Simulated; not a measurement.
NiI2: the effect of Hubbard term

NiI2:

```
CELL_PARAMETERS angstrom
1.94600 1.12352 6.54467
-1.94600 1.12352 6.54467
0.00000 -2.24705 6.54467
ATOMIC_POSITIONS crystal
I 0.75000 0.75000 0.75000
I 0.25000 0.25000 0.25000
Ni 0.00000 0.00000 0.00000
```

Alike in all runs:

* Program: an electronic-structure code
* Task: projected density of states
* Functional: PBEsol
* Potentials or basis: built-in PAW
* Cutoff: 420 eV
* Density cutoff: 1680 eV
* k mesh: 8 × 8 × 8
* Occupations: fermi-dirac, width 0.05 eV
* Spin: collinear spin, ferromagnetic start
* Starting moments: [0.0, 0.0, 1.0] μB
* Hubbard projectors: ortho-atomic (the default)
* Double counting: fll (the default)

Q: One run gave: gap on the mesh 0.03 eV; pressure -3.0 GPa; largest force 0.98 eV/Å. Which Hubbard term did it use?
A. Ni d U = 3 eV
B. Ni d U = 4 eV
C. Ni d U = 1 eV
D. Ni d U = 2 eV
E. none

A: C.

```tsv
Hubbard term	gap on the mesh (eV)	pressure (GPa)	largest force (eV/Å)
none	none	-3.5	1.03
Ni d U = 1 eV	0.03	-3.0	0.98
Ni d U = 2 eV	0.20	-2.7	0.92
Ni d U = 3 eV	0.36	-2.3	0.87
Ni d U = 4 eV	0.52	-2.0	0.82
Ni d U = 5 eV	0.69	-1.6	0.76
Ni d U = 6 eV	0.88	-1.2	0.70
Ni d U = 8 eV	1.33	-0.3	0.56
```

Caveats: the PAW data sets come from PBE, with cores solved anew for the run's functional, which leaves a small shift of forces and pressure; the density of states is complete only up to the lowest level of the last band computed; the magnetic or orbital state may not be the lowest (some runs); spin-orbit coupling is left out, which moves the levels of the heavy elements (some runs); semilocal functionals often make such compounds metallic where correlation or magnetic order opens a gap, which also shifts bond lengths (some runs); forces of over 1 eV/Å show positions far from the minimum, so gaps and moduli don't describe the material at rest (some runs).

A k mesh can miss the band edges.

A gap of «none» marks a metal or a gap under the smearing width.

Not every run made on this cell is shown here.

Run times: 8 timed runs behind this (inputs of 3 atoms) took 39 to 99 s of wall time each (median 47 s), on 2 threads of Arm Neoverse V1. Launch command: `dft run input.yaml --threads 2 --pin off --max-ram 5632MiB --backend cpu --events-out ev --progress --plain --runs-dir out`. The hosts were shared, and the program was a development build.
